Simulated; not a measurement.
# Sb: the effect of functional

Sb:

```
CELL_PARAMETERS angstrom
-1.85878 1.85878 1.85878
1.85878 -1.85878 1.85878
1.85878 1.85878 -1.85878
ATOMIC_POSITIONS crystal
Sb 0.00000 0.00000 0.00000
```

This isn't the form of Sb at room conditions, which is rhombohedral.

The cell isn't the ideal one: volume scaled by 0.98.

Alike in all runs:

- Program: an electronic-structure code
- Task: single point
- Potentials or basis: all-electron LAPW, scalar-relativistic
- Cutoff: 175 eV (chosen from the basis error)
- Basis error allowed: 0.001 eV/atom
- k mesh: 10 × 10 × 10
- Occupations: fermi-dirac, width 0.05 eV
- Spin: no spin polarisation

One run gave: pressure 1.4 GPa. Which functional did it use?
A. PBEsol
B. r2SCAN
C. LDA

A.

| functional | pressure (GPa) |
| --- | --- |
| LDA | 0.2 |
| PBEsol | 1.4 |
| r2SCAN | 4.0 |

Wall time of the runs: LDA single point, 1.2 s; PBEsol single point, 1.2 s; r2SCAN single point, 1.7 s. They ran on one thread of AMD EPYC 9R45 (Zen 5). Each time covers all that its run computed. The hosts were shared, so the times are rough. The program was a development build.
